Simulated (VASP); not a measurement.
# Sulfides: band structure

TB-mBJ, VASP 6.6.1. Cutoff, mesh and other numerical settings are chosen for each system.

| System | Space group | Smallest gap over path and mesh (eV) |
|---|---|---|
| GeS | Pnma | 1.563 |
| ZrS₂ | P-3m1 | 1.575 |
| MoS₂ | P6_3/mmc | 1.136 |
| RuS₂ | Pa-3 | 1.293 |
| HgS | P3_221 | 2.070 |

Limits: Spin-orbit coupling is left out, which matters most with heavy elements.

## Input for ZrS₂ (P-3m1)

INCAR.step1:
```
ISMEAR = 0 ; SIGMA = 0.03
LWAVE = T ; LCHARG = F
NBANDS = 35 ; PREC = Accurate
LASPH = T ; LREAL = F
ALGO = Normal ; EDIFF = 1E-7
NELM = 120 ; GGA_COMPAT = F
ENCUT = 520 ; EFERMI = MIDGAP
LMAXMIX = 4 ; GGA = PE
```

INCAR.step2, as INCAR.step1 but for:
```
- LWAVE = T
- GGA = PE
+ METAGGA = MBJ
+ LWAVE = F
+ LMIXTAU = T
+ ISTART = 1
```

KPOINTS:
```
Automatic mesh
0
Gamma
  9 9 5
  0 0 0
```

KPOINTS_OPT:
```
path GMKGALHA,LM,KH
32
line-mode
reciprocal
 0.0000000000  0.0000000000  0.0000000000  G
 0.5000000000  0.0000000000  0.0000000000  M

 0.5000000000  0.0000000000  0.0000000000  M
 0.3333333333  0.3333333333  0.0000000000  K

 0.3333333333  0.3333333333  0.0000000000  K
 0.0000000000  0.0000000000  0.0000000000  G

 0.0000000000  0.0000000000  0.0000000000  G
 0.0000000000  0.0000000000  0.5000000000  A

 0.0000000000  0.0000000000  0.5000000000  A
[... 3 lines left out ...]
 0.3333333333  0.3333333333  0.5000000000  H

 0.3333333333  0.3333333333  0.5000000000  H
 0.0000000000  0.0000000000  0.5000000000  A

 0.5000000000  0.0000000000  0.5000000000  L
 0.5000000000  0.0000000000  0.0000000000  M

 0.3333333333  0.3333333333  0.0000000000  K
 0.3333333333  0.3333333333  0.5000000000  H
```

POSCAR:
```
ZrS2
1.0
    3.6913825498      0.0000000000      0.0000000000
   -1.8456912749      3.1968310632      0.0000000000
    0.0000000000      0.0000000000      6.0410770100
Zr S
1 2
Direct
    0.0000000000      0.0000000000      0.0000000000
    0.3333333333      0.6666666667      0.2379099700
    0.6666666667      0.3333333333      0.7620900300
```

Commands (each step's output is kept before the next begins):
```
cat potpaw_PBE.64/Zr_sv/POTCAR potpaw_PBE.64/S/POTCAR > POTCAR
cp INCAR.step1 INCAR
mpirun -np 1 vasp_std > vasp.out
cp INCAR.step2 INCAR
mpirun -np 1 vasp_std > vasp.out
```

Cost: 5 timed runs behind this (TB-mBJ band structure; inputs of 3 to 12 atoms) needed 5.3 to 19 min of wall time each (median 8.1 min), on 1 to 4 MPI ranks of various AMD EPYC and Intel Xeon processors. The hosts were shared with other jobs, which can slow a run.
